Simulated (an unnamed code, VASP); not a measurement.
Two plane-wave programs on Ta2C

```
Ta C
1.0
     3.12161    0.00000    0.00000
    -1.56081    2.70339    0.00000
     0.00000    0.00000    4.96161
Ta C
2 1
Direct
  0.33333 0.66667 0.25289
  0.66667 0.33333 0.74711
  0.00000 0.00000 0.00000
```

Alike in both runs: task relaxation of cell and atoms; functional PBE; k mesh 15 × 15 × 8; occupations fermi-dirac, width 0.15 eV; no spin polarisation.

|  | VASP | unnamed code |
| --- | --- | --- |
| version | VASP 6.6.1 | unnamed code |
| potentials or method | VASP PAW PBE potentials, release 64 (Ta_pv, C) | scalar-relativistic, plane waves, PAW |
| plane-wave cutoff (eV) | 600 | 420 |
| valence electrons in the cell | 26 | 30 |

```csv
,VASP,unnamed code,unnamed code less VASP
"gap on the k mesh at the Fermi level, each at its own relaxed structure (eV)",none,none,-
relaxed volume (Å³/atom),13.98,13.97,-0.013
relaxed cell length with the largest relative difference (Å),3.124,3.123,-0.0012
```

A gap of «none» marks a metal or a gap that the smearing closes. The two sets of potentials don't hold the same shells in valence.

The runs have no spin-orbit coupling, so splittings on Ta are missing.
